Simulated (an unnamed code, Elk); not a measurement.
Bands of Na2S

```xyz
3
Lattice="0.0000 3.2630 3.2630 3.2630 0.0000 3.2630 3.2630 3.2630 0.0000" Properties=species:S:1:pos:R:3 pbc="T T T"
Na    1.6315    1.6315    1.6315
Na    4.8945    4.8945    4.8945
S     0.0000    0.0000    0.0000
```

Atoms are numbered in the order listed.

The cell is COD entry 1011374, as deposited and not checked against the literature; nothing was relaxed.

Level of theory: Elk 11.2.3 with local patches, DFT, PBE, all-electron APW+lo, Dirac cores, scalar-relativistic bands with second-variational spin-orbit coupling.

Numerical set-up: a Γ-centred 7×7×7 k mesh, Fermi–Dirac smearing of 0.0272 eV, R·Kmax = 8 on the mean sphere radius, lmax = 10, no spin polarisation; Elk's stock basis has no local orbital for empty d or f shells, so empty levels can lie too high; the unnamed code's LAPW agrees with Elk's plain run of this crystal within 0.15 eV in the gap (where the two part, Elk's levels and gaps are left out); second-variational spin–orbit splittings of p shells run somewhat low.

Points in fractions of the reciprocal vectors of this cell: Γ (0, 0, 0), X (0.5, 0, 0.5), U (0.625, 0.25, 0.625), K (0.375, 0.375, 0.75), L (0.5, 0.5, 0.5), W (0.5, 0.25, 0.75). The path joins them by straight lines in the order Γ–X–U–K–Γ–L–W–X; legs that retrace an earlier one aren't tabulated. Energies are in eV from the top of the valence band.

Q: Metal or insulator at this level of theory?

A: An insulator or semiconductor: gap 2.49 eV, direct at Γ.

Q: Tabulate bands 20 to 27, counted from the lowest band of the run, along the path.

A: 
```tsv
k (1/Å)	point	band 20	band 21	band 22	band 23	band 24	band 25	band 26	band 27
0.00	Γ	-0.07	0.00	0.00	0.00	0.00	2.49	2.49	7.75
0.19		-0.30	-0.09	-0.09	-0.05	-0.05	2.92	2.92	7.52
0.39		-0.78	-0.22	-0.22	-0.17	-0.17	3.75	3.75	7.00
0.58		-1.18	-0.36	-0.36	-0.32	-0.32	4.20	4.20	6.49
0.77		-1.42	-0.47	-0.47	-0.43	-0.43	3.99	3.99	6.13
0.96	X	-1.50	-0.51	-0.51	-0.47	-0.47	3.84	3.84	6.00
1.08		-1.47	-0.56	-0.56	-0.47	-0.47	3.93	3.93	6.09
1.19		-1.39	-0.74	-0.74	-0.43	-0.43	4.19	4.19	6.29
1.30	U	-1.26	-0.96	-0.96	-0.38	-0.38	4.54	4.54	6.43
1.45		-1.21	-0.98	-0.98	-0.41	-0.41	4.77	4.77	6.47
1.60		-1.21	-0.94	-0.94	-0.47	-0.47	4.95	4.95	6.49
1.75		-1.21	-0.98	-0.98	-0.41	-0.41	4.77	4.77	6.47
1.89	K	-1.26	-0.96	-0.96	-0.38	-0.38	4.54	4.54	6.43
2.10		-1.25	-0.93	-0.93	-0.25	-0.25	5.29	5.29	5.95
2.30		-1.25	-0.57	-0.57	-0.13	-0.13	4.89	4.89	6.32
2.51		-0.91	-0.27	-0.27	-0.05	-0.05	3.89	3.89	7.22
2.71		-0.37	-0.09	-0.09	-0.02	-0.02	2.96	2.96	7.54
2.91	Γ	-0.07	0.00	0.00	0.00	0.00	2.49	2.49	7.75
3.08		-0.28	-0.06	-0.06	-0.01	-0.01	2.81	2.81	7.61
3.25		-0.78	-0.10	-0.10	-0.05	-0.05	3.49	3.49	7.26
3.41		-1.25	-0.14	-0.14	-0.09	-0.09	4.17	4.17	6.88
3.58		-1.56	-0.17	-0.17	-0.12	-0.12	4.63	4.63	6.58
3.75	L	-1.67	-0.18	-0.18	-0.13	-0.13	4.80	4.80	6.46
3.92		-1.61	-0.32	-0.32	-0.19	-0.19	5.07	5.07	6.00
4.09		-1.44	-0.65	-0.65	-0.30	-0.30	5.38	5.38	5.73
4.26		-1.21	-0.94	-0.94	-0.47	-0.47	4.95	4.95	6.49
4.43	W	-1.07	-1.03	-1.03	-0.61	-0.61	4.80	4.80	7.23
4.59		-1.28	-0.78	-0.78	-0.58	-0.58	4.49	4.49	6.63
4.75		-1.45	-0.58	-0.58	-0.51	-0.51	4.03	4.03	6.17
4.91	X	-1.50	-0.51	-0.51	-0.47	-0.47	3.84	3.84	6.00
```

Q: What is the character of the state at the top of the valence band on the path?

A: S p 60 % inside the spheres, with 38 % between them (or in higher l).

Q: What is the character of the state at the bottom of the conduction band on the path?

A: Na s 14 %, S s 14 % inside the spheres, with 72 % between them (or in higher l).

Wall-clock times with 3 atoms in the input: unnamed code, 4.5 s on one thread (processor not recorded). The times give a sense of scale. Some hosts were shared, so the times are rough. The unnamed code was a development build.
